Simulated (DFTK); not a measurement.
Runs of DFTK 0.8.2 on SiC (Moissanite 3C). The structure is cubic, space group F-43m (No. 216). Conventional cell: a = 4.358 Å, b = 4.358 Å, c = 4.358 Å, α = 90.00°, β = 90.00°, γ = 90.00°. Si (site symmetry -43m) has 4 C at 1.89 Å as nearest neighbours. Around C (site symmetry -43m) lie 4 Si at 1.89 Å. 

```csv
task,level,potentials or basis,k mesh,cutoff (eV),SCF solver,gap on the mesh (eV),pressure (GPa)
band structure,PBEsol,"cp2k.nc.sr.pbe.v0_1.largecore.gth (PBE, GTH)",10 × 10 × 10,1578,-,1.22,-
band structure,BJ06,"cp2k.nc.sr.pbe.v0_1.semicore.gth (PBE, GTH)",8 × 8 × 8,2068,-,(a),-
band structure,LDA,"cp2k.nc.sr.lda.v0_1.largecore.gth (LDA, GTH)",10 × 10 × 10,1551,-,1.34,-7.2
band structure,r2SCAN,"cp2k.nc.sr.pbe.v0_1.semicore.gth (PBE, GTH)",8 × 8 × 8,2068,ScfAndersonSolver,1.70,-0.7
single point,PBEsol,dojo.nc.sr.pbesol.v0_4_1.standard.upf (PBEsol),10 × 10 × 10,1116,-,(b),-0.1
```

Alike in all rows: no spin polarisation; cell as given; smearing fermi-dirac 0.05 eV.

**Question.** Estimate the missing entries.

**Answer.** (a) 1.62; (b) 1.24.

Caveats: the potentials were made for another functional, which shifts forces and pressure (some runs); GTH potentials come without recommended cutoffs, and this one wasn't checked for convergence (some runs); the program leaves the constant c of mgga_x_tb09 at 1, so the potential is Becke-Johnson's (BJ06) and not Tran and Blaha's, with levels but no total energy (some runs); the program warned that the kinetic-energy density falls under its von Weizsäcker bound, which can give unphysical results (some runs).

A k mesh can miss the band edges.

Not every run made on this cell is shown here.

Time and hardware: 5 timed runs behind this (inputs of 2 atoms) took 79 s to 15 min of wall time each (median 6.5 min), on one thread of various AMD EPYC and Intel Xeon processors. Among them: PBEsol single point, 79 s; LDA band structure, 5 min; PBEsol band structure, 6.5 min; r2SCAN band structure, 15 min. Launch command: `julia --threads=1 run.jl`. This isn't a like-for-like benchmark. The hosts were shared with other jobs, which can slow a run.
